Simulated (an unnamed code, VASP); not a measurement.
Given: the input of a run of VASP 6.6.1 on BAs.

Contents of INCAR:

```
  PREC = Accurate
  ENCUT = 520
  EDIFF = 1E-6
  ISMEAR = -1
  SIGMA = 0.05
  LREAL = F
  LASPH = T
  NELM = 100
  ALGO = Normal
  ISIF = 2
  LWAVE = F
  LCHARG = F
  GGA = PS
  NBANDS = 11
```

Contents of KPOINTS:

```
regular mesh
0
Gamma
  10 10 10
```

POSCAR

```
BAs
1.0
    0.0000000000      2.3562190158      2.3562190158
    2.3562190158      0.0000000000      2.3562190158
    2.3562190158      2.3562190158      0.0000000000
As B
1 1
Direct
    0.7500000000      0.7500000000      0.7500000000
    0.0000000000      0.0000000000      0.0000000000
```

Potentials or basis: VASP PAW PBE potentials, release 64 (As, B).

Run with:

```bash
$ cat potpaw_PBE.64/As/POTCAR potpaw_PBE.64/B/POTCAR > POTCAR
$ mpirun -np 1 vasp_std > vasp.out
```

Translate it to the unnamed code. Potentials there: unnamed-code PAW.

As run (the cutoff follows the program's own potentials):

The input input.yaml:

```yaml
crystal:
  lattice:
    - [0.0, 2.3562190158, 2.3562190158]
    - [2.3562190158, 0.0, 2.3562190158]
    - [2.3562190158, 2.3562190158, 0.0]
  atoms:
    - { symbol: As, position: [0.75, 0.75, 0.75] }
    - { symbol: B, position: [0.0, 0.0, 0.0] }
hamiltonian:
  xc: pbesol
  pseudopotentials: { kind: paw }
kpoints:
  mp_grid: { grid: [10, 10, 10] }
scf:
  occupations: { method: fermi_dirac, width: 0.05 }
output:
  forces: true
  stress: true
  eigenvalues: true
```

Potentials or basis: unnamed-code PAW.

Launch:

```sh
$ dft run input.yaml --threads 1 --pin off --max-ram 3584MiB --backend cpu --events-out ev --progress --plain --runs-dir out
```

Both were run:

|  | VASP | unnamed code | unnamed code less VASP |
| --- | --- | --- | --- |
| gap on the k mesh at the Fermi level (eV) | 1.03 | 1.04 | +0.010 |
| least direct gap on the mesh (eV) | 3.29 | 3.30 | +0.004 |
| pressure (GPa) | 6.3 | 5.3 | -1.03 |

The two sets of potentials don't hold the same shells in valence.

Caveats: the PAW data sets were made with another functional, which shifts forces and pressure a little (VASP); the PAW data sets come from PBE, with cores solved anew for the run's functional, which leaves a small shift of forces and pressure (unnamed code). A hybrid or GW would open this gap; PBEsol tends to underestimate it. A k mesh can miss the band edges.

Run times:

- unnamed code: 1.8 s of wall time on 1 thread of an Intel Xeon at 2.3 GHz, started by `dft run input.yaml --threads 1 --pin off --max-ram 3584MiB --backend cpu --events-out ev --progress --plain --runs-dir out`.

Each run was timed once on a host shared with other jobs, which can slow it. A time includes anything else that the run computed. The unnamed code was a development build. These times show the scale of the cost.
